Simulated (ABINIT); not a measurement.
ZrSeS, 3 atoms in the cell. It takes space group P3m1 (No. 156, trigonal). Conventional cell: a = 3.750 Å, b = 3.750 Å, c = 6.235 Å, α = 90.00°, β = 90.00°, γ = 120.00°. Zr (site symmetry 3m) is surrounded by 3 S at 2.57 Å and 3 Se at 2.70 Å. Around Se (site symmetry 3m) lie 3 Zr at 2.70 Å. Around S (site symmetry 3m) lie 3 Zr at 2.57 Å. The cell comes from a database or a generator and needn't be the stable form of this composition.

| Item | Value |
| --- | --- |
| Program | ABINIT 10.8.3 (patched build) |
| Task | equation of state |
| Functional | PBE |
| Potentials or basis | JTH PAW PBE v2.0 |
| Cutoff | 544 eV |
| k mesh | 8 × 8 × 5 |
| Occupations | fermi-dirac, width 0.05 eV |
| Spin | no spin polarisation |
| Fine-grid cutoff | 1088.46 eV |
| Exchange and correlation inside the PAW spheres | full angular mesh (pawxcdev 0, this build's default; the released program takes 1) |

Potentials or basis: JTH PAW PBE v2.0.

The run is started by

```console
$ abinit run.abi > log 2>&1
```

Hardware: 1 thread of Arm Neoverse V1 (shared host).

**Question.** Estimate the wall time of this run.

**Answer.** Run time: 5.8 min on 1 thread of Arm Neoverse V1, with other jobs on the host, peak memory 0.2 GiB. Counts: scf iterations 85, mpi ranks 1, k points 40, bands 16, plane waves 2077.
